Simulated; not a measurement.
# NbGeSb (001): surface energy and levels, part 2 of 4

Aim: for NbGeSb, find the bulk's equilibrium cell, then cut the (001) surface, relax it and get its surface energy and levels.

DFT PBE, scalar-relativistic, plane waves, PAW. The steps go on from the part before.

**3. Full relaxation**

input.yaml reads:

```yaml
crystal:
  lattice:
    - [3.73531131, 0.0, 0.0]
    - [0.0, 3.73531131, 0.0]
    - [0.0, 0.0, 8.2580047]
  atoms:
    - { symbol: Nb, position: [0.0, 0.5, 0.75486466] }
    - { symbol: Nb, position: [0.5, 0.0, 0.24513534] }
    - { symbol: Ge, position: [0.0, 0.0, 0.0] }
    - { symbol: Ge, position: [0.5, 0.5, 0.0] }
    - { symbol: Sb, position: [0.0, 0.5, 0.38642181] }
    - { symbol: Sb, position: [0.5, 0.0, 0.61357819] }
basis:
  ecutwfc: 420
kpoints:
  mp_grid: { grid: [10, 10, 6] }
hamiltonian:
  xc: pbe
scf:
  occupations: { method: gaussian, width: 0.1 }
output:
  forces: true
  stress: true
  eigenvalues: true
relax:
  adjacent_minimum: "off"
  f_tol: 0.005
  max_steps: 80
  cell: { stress_tol: 0.05 }
```

Command:

```bash
dft run input.yaml --threads 2 --pin off --max-ram 5120MiB --backend cpu --events-out ev --progress --plain --runs-dir out
```

The log of the run:

```text
Warning: RAYON_NUM_THREADS=2 ignored (pool sized by the plan → 2); use --threads N
Engine: dft, aarch64-unknown-linux-gnu
Pseudopotentials: kind: paw
Pseudopotential: Nb, paw, valence charge 13, recommended cutoff 420 eV (normal), Nb.paw
Pseudopotential: Ge, paw, valence charge 14, recommended cutoff 420 eV (normal), Ge.paw
Pseudopotential: Sb, paw, valence charge 15, recommended cutoff 420 eV (normal), Sb.paw
Functional definition: PBE
  parameter kappa = 0.804
  parameter beta = 0.06672455060314922
  exchange = pbe_x(kappa = kappa, mu = beta*pi^2/3)
  correlation = pbe_c(beta = beta)
Crystal: 6 atoms, lattice volume = 115.220 Å³
Basis set: ecut = 420 eV, 2235 PW (Γ), exchange–correlation on 50×50×120 points (8 copies of the dense FFT grid, shifted against one another)
Bands: 51, of which v1, the nominal top of the filled ones, is band 42 counted from 1 (41 counted from 0)
Symmetry: 16 space group operations
Space group: P4/nmm (ITA 129), of the structure as read, at distance tolerance 4.9e-5 Å
k-points: 84 of 600
Non-local potential: Nb, projectors of the file, l = 0: 3, l = 1: 2, l = 2: 2, l = 3: 1
Non-local potential: Ge, projectors of the file, l = 0: 2, l = 1: 2, l = 2: 3, l = 3: 1
Non-local potential: Sb, projectors of the file, l = 0: 2, l = 1: 2, l = 2: 2, l = 3: 2
PAW form: soft (Blöchl's): semilocal exchange-correlation on the pseudo side does not see the compensation charge
PAW one-centre angular grid: Nb, 590 points (default); XC on 64 Gauss nodes
PAW one-centre angular grid: Ge, 590 points (default); XC on 64 Gauss nodes
PAW one-centre angular grid: Sb, 590 points (default); XC on 64 Gauss nodes
Initial density: superposition of atomic densities (neutral atoms: chi_scale 0, normalization atom), corrected by the library's trained network
Initial wavefunctions: pseudopotential atomic-orbital guess
Functional: x = pbe(κ = 0.804, μ = 0.2195149727645171), c = pbe(β = 0.06672455060314922)
SCF iter   1: F=—  HF=-30665.502491 eV  |F-HF|=—  |Δ(HF+E_count)|=         —  Δρ=4.02e-3  dr2=4.13e-2  ethr=1.77e-3  ⟨swp⟩=6.8  Hψ=17817  notcnv=0
preconditioner: auto → Kerker (q_TF=auto, 2.588 Å⁻¹)  [metal: Δε(μ)=0.025 eV  Ē_g=7.085 eV  σ=0.100 eV  W_gap=0.14  n_scr=38 (ndim 8)  ℏωp=18.3 eV  f_vac=0.000  D(μ)=1.82/eV (n_scr^D=8)]
SCF iter   2: F=—  HF=-30665.503200 eV  |F-HF|=—  |Δ(HF+E_count)|=   7.08e-4  Δρ=2.45e-3  dr2=2.09e-2  ethr=4.92e-5  ⟨swp⟩=1.1  Hψ=4991  notcnv=0
SCF iter   3: F=—  HF=-30665.502877 eV  |F-HF|=—  |Δ(HF+E_count)|=   3.22e-4  Δρ=6.32e-4  dr2=1.68e-3  ethr=2.48e-5  ⟨swp⟩=2.0  Hψ=4697  notcnv=0
SCF iter   4: F=—  HF=-30665.502478 eV  |F-HF|=—  |Δ(HF+E_count)|=   3.99e-4  Δρ=3.63e-4  dr2=3.07e-4  ethr=2.00e-6  ⟨swp⟩=2.0  Hψ=5958  notcnv=0
SCF iter   5: F=—  HF=-30665.502470 eV  |F-HF|=—  |Δ(HF+E_count)|=   8.12e-6  Δρ=8.88e-5  dr2=1.46e-5  ethr=3.66e-7  ⟨swp⟩=2.0  Hψ=4872  notcnv=0
SCF iter   6: F=—  HF=-30665.502486 eV  |F-HF|=—  |Δ(HF+E_count)|=   1.62e-5  Δρ=2.32e-5  dr2=6.50e-7  ethr=1.74e-8  ⟨swp⟩=2.0  Hψ=5159  notcnv=0
SCF iter   7: F=-30665.502486 eV  HF=-30665.502486 eV  |F-HF|=3.77e-8  |Δ(HF+E_count)|=   4.53e-8  Δρ=8.06e-6  dr2=8.70e-8  ethr=1.19e-10  ⟨swp⟩=9.9  Hψ=18735  notcnv=0
SCF 1 converged in 7 iterations: F = -30665.502486 eV  dr2 = 8.70e-8
relax step   1: F+E_penalty+E_count = -30665.50248608 eV  Δ(F+E_penalty+E_count) = +0.000e0 eV  max|allowed force component| = 5.546e-2 eV/Å  Δτ_max = 0.0000 Å  P = +1.243 GPa  Ω = 115.220 Å³  (7 SCF iters, dr2 threshold 1.00e-7 eV, accepted)
Crystal: 6 atoms, lattice volume = 117.744 Å³
Basis set: ecut = 420 eV, 2331 PW (Γ), exchange–correlation on 50×50×120 points (8 copies of the dense FFT grid, shifted against one another)
Initial density: handed on by an earlier stage of this run
Initial wavefunctions: those handed on with the density
iter 1 solved again at ethr=1.40e-5 eV; its pass at ethr=3.10e-3 eV (dr2=1.17e-2 eV) is discarded
SCF iter   1: F=—  HF=-30665.501590 eV  |F-HF|=—  |Δ(HF+E_count)|=         —  Δρ=1.63e-3  dr2=1.19e-2  ethr=1.40e-5  ⟨swp⟩=1.0  Hψ=18449  notcnv=0
preconditioner: auto → Kerker (q_TF=auto, 2.579 Å⁻¹)  [metal: Δε(μ)=0.006 eV  Ē_g=6.965 eV  σ=0.100 eV  W_gap=0.04  n_scr=38 (ndim 8)  ℏωp=18.1 eV  f_vac=0.000  D(μ)=2.02/eV (n_scr^D=8)]
SCF iter   2: F=—  HF=-30665.500637 eV  |F-HF|=—  |Δ(HF+E_count)|=   9.53e-4  Δρ=9.51e-4  dr2=5.06e-3  ethr=1.40e-5  ⟨swp⟩=1.0  Hψ=4286  notcnv=0
SCF iter   3: F=—  HF=-30665.499992 eV  |F-HF|=—  |Δ(HF+E_count)|=   6.44e-4  Δρ=1.95e-4  dr2=2.88e-4  ethr=6.02e-6  ⟨swp⟩=2.0  Hψ=4793  notcnv=0
SCF iter   4: F=—  HF=-30665.499981 eV  |F-HF|=—  |Δ(HF+E_count)|=   1.09e-5  Δρ=8.76e-5  dr2=2.18e-5  ethr=3.43e-7  ⟨swp⟩=2.0  Hψ=6296  notcnv=0
SCF iter   5: F=—  HF=-30665.499974 eV  |F-HF|=—  |Δ(HF+E_count)|=   7.57e-6  Δρ=3.16e-5  dr2=2.20e-6  ethr=2.59e-8  ⟨swp⟩=2.0  Hψ=6269  notcnv=0
SCF iter   6: F=-30665.499973 eV  HF=-30665.499973 eV  |F-HF|=2.71e-7  |Δ(HF+E_count)|=   5.40e-7  Δρ=1.42e-5  dr2=4.78e-7  ethr=7.14e-10  ⟨swp⟩=5.6  Hψ=15670  notcnv=0
SCF 2 converged in 6 iterations: F = -30665.499973 eV  dr2 = 4.78e-7
relax step   2: F+E_penalty+E_count = -30665.49997285 eV  Δ(F+E_penalty+E_count) = +2.513e-3 eV  max|allowed force component| = 2.018e-2 eV/Å  Δτ_max = 0.0022 Å  P = -1.411 GPa  Ω = 117.744 Å³  energy of the carried Pulay correction = -6.405e-4 eV  (6 SCF iters, dr2 threshold 6.00e-7 eV, rejected (line search))
Crystal: 6 atoms, lattice volume = 116.401 Å³
Basis set: ecut = 420 eV, 2283 PW (Γ), exchange–correlation on 50×50×120 points (8 copies of the dense FFT grid, shifted against one another)
iter 1 solved again at ethr=2.07e-6 eV; its pass at ethr=3.10e-3 eV (dr2=1.74e-3 eV) is discarded
SCF iter   1: F=—  HF=-30665.506931 eV  |F-HF|=—  |Δ(HF+E_count)|=         —  Δρ=8.04e-4  dr2=1.98e-3  ethr=2.07e-6  ⟨swp⟩=2.0  Hψ=18687  notcnv=0
preconditioner: auto → Kerker (q_TF=auto, 2.584 Å⁻¹)  [metal: Δε(μ)=0.015 eV  Ē_g=7.022 eV  σ=0.100 eV  W_gap=0.09  n_scr=38 (ndim 8)  ℏωp=18.2 eV  f_vac=0.000  D(μ)=1.91/eV (n_scr^D=8)]
SCF iter   2: F=—  HF=-30665.506744 eV  |F-HF|=—  |Δ(HF+E_count)|=   1.87e-4  Δρ=4.63e-4  dr2=7.52e-4  ethr=2.07e-6  ⟨swp⟩=1.1  Hψ=4297  notcnv=0
SCF iter   3: F=—  HF=-30665.506635 eV  |F-HF|=—  |Δ(HF+E_count)|=   1.09e-4  Δρ=9.11e-5  dr2=3.75e-5  ethr=8.96e-7  ⟨swp⟩=2.0  Hψ=4813  notcnv=0
SCF iter   4: F=—  HF=-30665.506647 eV  |F-HF|=—  |Δ(HF+E_count)|=   1.20e-5  Δρ=4.73e-5  dr2=5.95e-6  ethr=4.46e-8  ⟨swp⟩=2.0  Hψ=6255  notcnv=0
SCF iter   5: F=—  HF=-30665.506646 eV  |F-HF|=—  |Δ(HF+E_count)|=   1.51e-6  Δρ=1.35e-5  dr2=4.93e-7  ethr=7.08e-9  ⟨swp⟩=2.0  Hψ=6277  notcnv=0
SCF iter   6: F=—  HF=-30665.506646 eV  |F-HF|=—  |Δ(HF+E_count)|=   1.69e-8  Δρ=5.33e-6  dr2=7.06e-8  ethr=5.87e-10  ⟨swp⟩=2.8  Hψ=6431  notcnv=0
SCF iter   7: F=—  HF=-30665.506646 eV  |F-HF|=—  |Δ(HF+E_count)|=   7.69e-9  Δρ=1.45e-6  dr2=4.06e-9  ethr=8.40e-11  ⟨swp⟩=2.5  Hψ=5942  notcnv=0
SCF iter   8: F=—  HF=-30665.506646 eV  |F-HF|=—  |Δ(HF+E_count)|=  3.53e-10  Δρ=3.19e-7  dr2=2.31e-10  ethr=4.84e-12  ⟨swp⟩=2.2  Hψ=6853  notcnv=0
SCF iter   9: F=-30665.506646 eV  HF=-30665.506646 eV  |F-HF|=1.09e-11  |Δ(HF+E_count)|=  7.28e-12  Δρ=1.02e-7  dr2=2.58e-11  ethr=1.00e-12  ⟨swp⟩=4.1  Hψ=12899  notcnv=0
SCF 3 converged in 9 iterations: F = -30665.506646 eV  dr2 = 2.58e-11
relax step   3: F+E_penalty+E_count = -30665.50664583 eV  Δ(F+E_penalty+E_count) = -4.160e-3 eV  max|allowed force component| = 2.685e-2 eV/Å  Δτ_max = 0.0033 Å  P = -0.021 GPa  Ω = 116.401 Å³  energy of the carried Pulay correction = -3.015e-4 eV  (9 SCF iters, accepted)
Crystal: 6 atoms, lattice volume = 116.378 Å³
iter 1 solved again at ethr=1.58e-7 eV; its pass at ethr=3.10e-3 eV (dr2=1.33e-4 eV) is discarded
SCF iter   1: F=—  HF=-30665.506738 eV  |F-HF|=—  |Δ(HF+E_count)|=         —  Δρ=1.41e-4  dr2=1.36e-4  ethr=1.58e-7  ⟨swp⟩=2.2  Hψ=15830  notcnv=0
preconditioner: auto → Kerker (q_TF=auto, 2.584 Å⁻¹)  [metal: Δε(μ)=0.023 eV  Ē_g=7.028 eV  σ=0.100 eV  W_gap=0.13  n_scr=38 (ndim 8)  ℏωp=18.2 eV  f_vac=0.000  D(μ)=1.91/eV (n_scr^D=8)]
SCF iter   2: F=—  HF=-30665.506734 eV  |F-HF|=—  |Δ(HF+E_count)|=   4.29e-6  Δρ=9.28e-5  dr2=7.18e-5  ethr=1.58e-7  ⟨swp⟩=1.0  Hψ=4284  notcnv=0
SCF iter   3: F=—  HF=-30665.506741 eV  |F-HF|=—  |Δ(HF+E_count)|=   7.34e-6  Δρ=2.63e-5  dr2=1.85e-6  ethr=8.54e-8  ⟨swp⟩=2.0  Hψ=4952  notcnv=0
SCF iter   4: F=—  HF=-30665.506735 eV  |F-HF|=—  |Δ(HF+E_count)|=   5.72e-6  Δρ=1.38e-5  dr2=3.07e-7  ethr=2.20e-9  ⟨swp⟩=2.0  Hψ=6166  notcnv=0
iter 5 did not close the SCF: its close was put off for the readings that it lacked (scf_convergence_deferred on its scf_iter line)
SCF iter   5: F=-30665.506735 eV  HF=-30665.506735 eV  |F-HF|=5.58e-9  |Δ(HF+E_count)|=   6.46e-8  Δρ=4.00e-6  dr2=2.66e-8  ethr=3.66e-10  ⟨swp⟩=2.0  Hψ=6232  notcnv=0
SCF iter   6: F=-30665.506735 eV  HF=-30665.506735 eV  |F-HF|=1.96e-10  |Δ(HF+E_count)|=  6.69e-10  Δρ=1.34e-6  dr2=2.79e-9  ethr=3.16e-11  ⟨swp⟩=2.0  Hψ=15126  notcnv=0
SCF 4 converged in 6 iterations: F = -30665.506735 eV  dr2 = 2.79e-9
relax step   4: F+E_penalty+E_count = -30665.50673537 eV  Δ(F+E_penalty+E_count) = -8.954e-5 eV  max|allowed force component| = 1.206e-2 eV/Å  Δτ_max = 0.0021 Å  P = -0.004 GPa  Ω = 116.378 Å³  energy of the carried Pulay correction = -2.956e-4 eV  (6 SCF iters, dr2 threshold 4.51e-8 eV, accepted)
Crystal: 6 atoms, lattice volume = 116.369 Å³
iter 1 solved again at ethr=2.07e-8 eV; its pass at ethr=3.10e-3 eV (dr2=1.74e-5 eV) is discarded
SCF iter   1: F=—  HF=-30665.506736 eV  |F-HF|=—  |Δ(HF+E_count)|=         —  Δρ=5.10e-5  dr2=1.76e-5  ethr=2.07e-8  ⟨swp⟩=2.0  Hψ=17833  notcnv=0
preconditioner: auto → Kerker (q_TF=auto, 2.584 Å⁻¹)  [metal: Δε(μ)=0.024 eV  Ē_g=7.028 eV  σ=0.100 eV  W_gap=0.13  n_scr=38 (ndim 8)  ℏωp=18.2 eV  f_vac=0.000  D(μ)=1.91/eV (n_scr^D=8)]
SCF iter   2: F=—  HF=-30665.506757 eV  |F-HF|=—  |Δ(HF+E_count)|=   2.03e-5  Δρ=3.37e-5  dr2=9.34e-6  ethr=2.07e-8  ⟨swp⟩=1.0  Hψ=4284  notcnv=0
SCF iter   3: F=—  HF=-30665.506749 eV  |F-HF|=—  |Δ(HF+E_count)|=   7.29e-6  Δρ=1.17e-5  dr2=3.22e-7  ethr=1.11e-8  ⟨swp⟩=2.0  Hψ=4810  notcnv=0
SCF iter   4: F=—  HF=-30665.506751 eV  |F-HF|=—  |Δ(HF+E_count)|=   1.39e-6  Δρ=5.91e-6  dr2=5.68e-8  ethr=3.84e-10  ⟨swp⟩=2.0  Hψ=6209  notcnv=0
iter 5 did not close the SCF: its close was put off for the readings that it lacked (scf_convergence_deferred on its scf_iter line)
SCF iter   5: F=-30665.506751 eV  HF=-30665.506751 eV  |F-HF|=3.02e-10  |Δ(HF+E_count)|=   2.90e-9  Δρ=1.49e-6  dr2=2.97e-9  ethr=6.76e-11  ⟨swp⟩=2.3  Hψ=5558  notcnv=0
SCF iter   6: F=-30665.506751 eV  HF=-30665.506751 eV  |F-HF|=1.82e-10  |Δ(HF+E_count)|=  8.00e-11  Δρ=4.59e-7  dr2=4.92e-10  ethr=3.54e-12  ⟨swp⟩=2.2  Hψ=12396  notcnv=0
SCF 5 converged in 6 iterations: F = -30665.506751 eV  dr2 = 4.92e-10
relax step   5: F+E_penalty+E_count = -30665.50675080 eV  Δ(F+E_penalty+E_count) = -1.544e-5 eV  max|allowed force component| = 1.263e-3 eV/Å  Δτ_max = 0.0006 Å  P = -0.000 GPa  Ω = 116.369 Å³  energy of the carried Pulay correction = -2.933e-4 eV  (6 SCF iters, dr2 threshold 9.09e-9 eV, accepted)
Basis set: ecut = 420 eV, 2283 PW (Γ), exchange–correlation on 54×54×120 points (8 copies of the dense FFT grid, shifted against one another)
Initial wavefunctions: pseudopotential atomic-orbital guess (no wavefunctions were taken with the density)
iter 1 solved again at ethr=1.13e-8 eV; its pass at ethr=3.10e-3 eV (dr2=9.49e-6 eV) is discarded
SCF iter   1: F=—  HF=-30665.506107 eV  |F-HF|=—  |Δ(HF+E_count)|=         —  Δρ=4.16e-4  dr2=4.18e-6  ethr=1.13e-8  ⟨swp⟩=4.0  Hψ=29538  notcnv=0
SCF iter   2: F=—  HF=-30665.506798 eV  |F-HF|=—  |Δ(HF+E_count)|=   6.92e-4  Δρ=2.11e-4  dr2=1.08e-6  ethr=4.97e-9  ⟨swp⟩=1.5  Hψ=4330  notcnv=0
SCF iter   3: F=—  HF=-30665.507033 eV  |F-HF|=—  |Δ(HF+E_count)|=   2.34e-4  Δρ=2.48e-6  dr2=2.25e-9  ethr=1.28e-9  ⟨swp⟩=1.0  Hψ=4288  notcnv=0
SCF iter   4: F=—  HF=-30665.507033 eV  |F-HF|=—  |Δ(HF+E_count)|=   1.11e-8  Δρ=5.43e-7  dr2=2.47e-10  ethr=2.68e-12  ⟨swp⟩=2.0  Hψ=6303  notcnv=0
iter 5 did not close the SCF: its close was put off for the readings that it lacked (scf_convergence_deferred on its scf_iter line)
SCF iter   5: F=-30665.507033 eV  HF=-30665.507033 eV  |F-HF|=2.18e-11  |Δ(HF+E_count)|=  4.37e-11  Δρ=2.31e-7  dr2=5.69e-11  ethr=1.00e-12  ⟨swp⟩=1.8  Hψ=4455  notcnv=0
SCF iter   6: F=-30665.507033 eV  HF=-30665.507033 eV  |F-HF|=7.28e-12  |Δ(HF+E_count)|=    0.00e0  Δρ=3.74e-8  dr2=1.98e-12  ethr=1.00e-12  ⟨swp⟩=3.1  Hψ=13602  notcnv=0
SCF 6 converged in 6 iterations: F = -30665.507033 eV  dr2 = 1.98e-12
relax step   6: F+E_penalty+E_count = -30665.50703270 eV  Δ(F+E_penalty+E_count) = -2.819e-4 eV  max|allowed force component| = 1.260e-3 eV/Å  Δτ_max = 0.0000 Å  P = -0.001 GPa  Ω = 116.369 Å³  stress off target by 1.32e-3 GPa  SCF on the basis re-selected at this cell (its energy is not comparable with the rows above)  (6 SCF iters)
basis re-selected at this cell: Δ(F+E_penalty+E_count) = -2.819e-4 eV, ΔP = -0.001 GPa vs the last step (what re-selecting the basis moved, of the pressure what is left beyond the Pulay correction that the steps carried, after the strain that the cell walked since its last selection, with what the two solves' SCF thresholds leave and, on support functions, any second-order correction that the steps lacked; it is no measure of the basis error at this ecutwfc). The dense FFT grid was sized anew with the basis: this SCF ran on 27×27×60 points, the steps before it on 25×25×60, so part of this shift can come from that change (see relax.cell in the input reference). This SCF's stress stands 1.32e-3 GPa from its target on what of the cell is left free (relax.cell.stress_tol is 5.00e-2 GPa) and its largest allowed force component is 1.26e-3 eV/Å (relax.f_tol is 5.00e-3 eV/Å): within both
SCF converged after 6 iterations
Free energy (F): -30665.507033 eV
Harris-Foulkes:  -30665.507033 eV  (|F-HF|=7.28e-12)
Internal energy: -30665.497463 eV  (E = F + TS)
E sigma→0 (E₀):  -30665.502248 eV
Entropy (-TS):   -0.009570 eV (-1.595 meV/atom)
Fermi energy:    15.041395 eV
--- Per-component energies (eV) ---
  E_band       = -541.395918
  E_kinetic    = 1428.956460
  E_local      = -8463.947706  (includes V_loc(G=0)·N_el)
  E_nonlocal   = 1806.165691
  E_hartree    = 3638.298110
  E_xc         = -781.345597
  E_vxc        = -751.234221  (∫ρ·V_xc dr)
  E_paw        = -19342.375489  (= ΣΔE_a)
  E_vpaw       = -1837.933050  (= ΣTr[D̂ρ^β])
  E_aug_tail   = 0.000605  (compensation charges beyond the density's cutoff)
  E_ewald      = -8951.249536
  E_smearing   = -0.009570  (= −TS)
  E_closure    = -0.000000  (closes the sum)
  Σ components = -30665.507033   (vs F -30665.507033, Δ=0.00e0)
--- Forces (eV/Å), atoms counted from 1 ---
  atom   1  Nb     0.00000000     0.00000000    -0.00126014
  atom   2  Nb     0.00000000     0.00000000     0.00126014
  atom   3  Ge     0.00000000     0.00000000     0.00000000
  atom   4  Ge     0.00000000     0.00000000    -0.00000000
  atom   5  Sb     0.00000000     0.00000000     0.00080650
  atom   6  Sb     0.00000000     0.00000000    -0.00080650
  max |Σ_I F_I| component: 2.08e-17 eV/Å
--- Stress (GPa, compression-positive) ---
       -0.001318       0.000000       0.000000
        0.000000      -0.001318       0.000000
        0.000000       0.000000      -0.000963
  P = ⅓ Tr σ = -0.0012 GPa (-0.012 kbar)
--- Band table (eV; the first three rows and the last of 84) ---
  k-point 0: bands = ["-40.1501", "-40.1497", "-16.2686", "-16.2686", "-16.2656", "-16.2656", "-16.2294", "-16.2274", "-14.0940", "-14.0851", "-14.0795", "-14.0795", "-14.0664", "-14.0450", "-14.0407", "-14.0356", "-14.0177", "-14.0177", "-9.8848", "-9.7841", "-9.6650", "-9.6493", "-9.6493", "-9.5937", "-9.5641", "-9.5641", "-9.5170", "-9.4993", "2.1737", "3.5405", "5.4966", "10.5332", "10.6517", "11.3528", "11.7309", "11.7309", "12.5142", "13.1448", "13.1448", "14.3845", "14.5607", "14.5607", "14.9601", "15.5059", "15.5776", "16.1561", "17.4403", "17.4403", "18.5505", "18.9845", "18.9845"]
  k-point 1: bands = ["-40.1501", "-40.1498", "-16.2685", "-16.2685", "-16.2657", "-16.2657", "-16.2323", "-16.2245", "-14.0940", "-14.0851", "-14.0795", "-14.0795", "-14.0664", "-14.0450", "-14.0407", "-14.0356", "-14.0177", "-14.0177", "-9.8848", "-9.7842", "-9.6650", "-9.6493", "-9.6493", "-9.5937", "-9.5641", "-9.5641", "-9.5170", "-9.4993", "2.2330", "3.3838", "5.6667", "10.1355", "10.5378", "11.7573", "11.7573", "11.9252", "12.4866", "13.0187", "13.0187", "14.4881", "14.7691", "14.7691", "15.0296", "15.5097", "15.5737", "15.8333", "17.2325", "17.2325", "18.3895", "19.0741", "19.0741"]
  k-point 2: bands = ["-40.1500", "-40.1498", "-16.2682", "-16.2682", "-16.2660", "-16.2660", "-16.2351", "-16.2218", "-14.0940", "-14.0851", "-14.0795", "-14.0795", "-14.0664", "-14.0450", "-14.0407", "-14.0356", "-14.0177", "-14.0177", "-9.8848", "-9.7842", "-9.6650", "-9.6493", "-9.6493", "-9.5937", "-9.5641", "-9.5641", "-9.5170", "-9.4993", "2.4039", "3.0537", "5.9912", "9.5498", "10.5473", "11.8193", "11.8193", "12.4335", "12.6830", "12.8040", "12.8040", "14.7215", "15.1738", "15.2007", "15.2161", "15.2161", "15.5190", "15.5640", "16.7744", "16.7744", "17.9567", "19.1558", "19.2268"]
  k-point 83: bands = ["-40.1428", "-40.1428", "-16.3417", "-16.3417", "-16.3351", "-16.3351", "-16.2188", "-16.2188", "-14.0891", "-14.0891", "-14.0632", "-14.0632", "-14.0434", "-14.0434", "-14.0273", "-14.0273", "-14.0091", "-14.0091", "-9.7672", "-9.7672", "-9.6724", "-9.6724", "-9.6589", "-9.6589", "-9.5568", "-9.5568", "-9.5187", "-9.5187", "5.8787", "5.8787", "6.6791", "6.6791", "9.0908", "9.0908", "9.5835", "9.5835", "12.6386", "12.6386", "12.6465", "12.6465", "12.7193", "12.7193", "16.2703", "16.2703", "16.5917", "16.5917", "17.8090", "17.8090", "18.2469", "18.2469", "19.3936"]
--- Relaxed structure (5 steps of the walk, 4 accepted, 1 SCFs on fresh bases) ---
  F+E_penalty+E_count = -30665.50703270 eV   max|allowed force component| = 1.260e-3 eV/Å   (the final SCF, on the basis selected at the relaxed cell)
  cell:  # Å, volume = 116.3690 Å³
    - [3.7488294369837187, 4.619990327940614e-36, 0.0]
    - [4.619990327940614e-36, 3.7488294369837187, 0.0]
    - [0.0, 0.0, 8.280298501984184]
  atoms:
    - { symbol: Nb, position: [8.391942041887745e-39, 0.5, 0.7545536129640451] }
    - { symbol: Nb, position: [0.5, 8.391942041887745e-39, 0.24544638703595462] }
    - { symbol: Ge, position: [-2.4336631921474365e-37, 8.391942041887713e-39, -8.752737187515398e-21] }
    - { symbol: Ge, position: [0.5, 0.5, -8.752737187515398e-21] }
    - { symbol: Sb, position: [2.097985510471928e-37, 0.5, 0.38632555156407294] }
    - { symbol: Sb, position: [0.5, 8.391942041887745e-39, 0.613674448435927] }
```

Wall time 99 s (2 threads of Arm Neoverse V1, shared host); peak memory 0.68 GiB.

Step by step:

| step | E - E(step 1) (eV/cell) | largest force component (eV/Å) | pressure (GPa) | volume (Å³) |
| --- | --- | --- | --- | --- |
| 1 | 0.0000 | 0.0555 | 1.24 | 115.22 |
| 2 | 0.0025 | 0.0202 | -1.41 | 117.74 |
| 3 | -0.0042 | 0.0269 | -0.02 | 116.40 |
| 4 | -0.0042 | 0.0121 | 0.00 | 116.38 |
| 5 | -0.0043 | 0.0013 | 0.00 | 116.37 |
| 6 | -0.0045 | 0.0013 | 0.00 | 116.37 |

Step 1 is the start. Step 6 repeats the geometry before it on a plane-wave basis chosen anew for that cell, so its energy need not be comparable with the rows above. Step 2 was tried and not accepted.

|  | before | after | change |
| --- | --- | --- | --- |
| a (Å) | 3.735 | 3.749 | +0.4 % |
| b (Å) | 3.735 | 3.749 | +0.4 % |
| c (Å) | 8.258 | 8.280 | +0.3 % |
| volume (Å³/atom) | 19.20 | 19.39 | +1.0 % |
| shortest distance (Å) | 2.641 | 2.651 | +0.4 % |
| space group (0.01 Å) | P4/nmm | P4/nmm | same |

The run keeps the 16 symmetry operations of the start, so it could not have lowered the symmetry.

(Continued in part 3 of 4.)
